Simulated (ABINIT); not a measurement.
The system is NbRh.

```xyz
2
Lattice="2.8420 0.0000 0.0000 0.0000 2.8420 0.0000 0.0000 0.0000 3.8090" Properties=species:S:1:pos:R:3 pbc="T T T"
Rh    1.4210    1.4210    1.9045
Nb    0.0000    0.0000    0.0000
```

Program: ABINIT 10.8.3 (patched build). Alike in all runs: task single point; potentials or basis JTH PAW PBE v2.0; no spin polarisation; cell as given; k mesh 9 × 9 × 7; cutoff (eV) 517; smearing fermi-dirac 0.05 eV.

**Question.** Order these runs on this cell by their pressure, lowest first.
A. level AM05
B. level revPBE
C. level r2SCAN
D. level PBE
E. level SCAN

**Answer.** A (-2.3 GPa), E (1.0 GPa), C (3.6 GPa), D (6.9 GPa), B (9.5 GPa).

Caveats: the PAW data sets were made with another functional, which shifts forces and pressure a little (some runs).

Run times: 5 timed runs behind this (inputs of 2 atoms) took 36 s to 2 min of wall time each (median 40 s), on one thread of Arm Neoverse V1. The hosts were shared with other jobs.
